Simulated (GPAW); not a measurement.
The system is ZnCdSe2.

```
CELL_PARAMETERS angstrom
4.15045 0.00000 0.00000
0.00000 4.15045 0.00000
0.00000 0.00000 5.96197
ATOMIC_POSITIONS crystal
Cd 0.00000 0.00000 0.00000
Se 0.50000 0.00000 0.27392
Se 0.00000 0.50000 0.72608
Zn 0.50000 0.50000 0.50000
```

The cell comes from a database or a generator and needn't be the stable form of this composition.

Base run:

- Program: GPAW 26.7.0
- Functional: PBE
- Potentials or basis: GPAW PAW data sets (gpaw-data 1.2.1)
- Cutoff: 600 eV
- Basis: pw
- k mesh: 5 × 5 × 4
- Occupations: fermi-dirac, width 0.05 eV
- Spin: no spin polarisation

Its results: band gap on the k mesh 0.78 eV, direct; pressure 1.6 GPa; largest force 0.056 eV/Å.

Question: The run is repeated on the same cell with these changes: functional from PBE to r2SCAN. What comes out?

Answer: Band gap on the k mesh 1.28 eV, direct; pressure -0.3 GPa; largest force 0.005 eV/Å.

r2SCAN gives the wider gap, since meta-GGAs in the generalised Kohn-Sham scheme recover part of the derivative discontinuity.

Caveats: the PAW data sets were made with another functional, which shifts forces and pressure a little (some runs).

Wall times with 4 atoms in the input: PBE band structure, 3.7 min; r2SCAN band structure, 10 min. They ran on one thread of Arm Neoverse V1. Each time covers all that its run computed. The hosts were shared, so the times are rough.
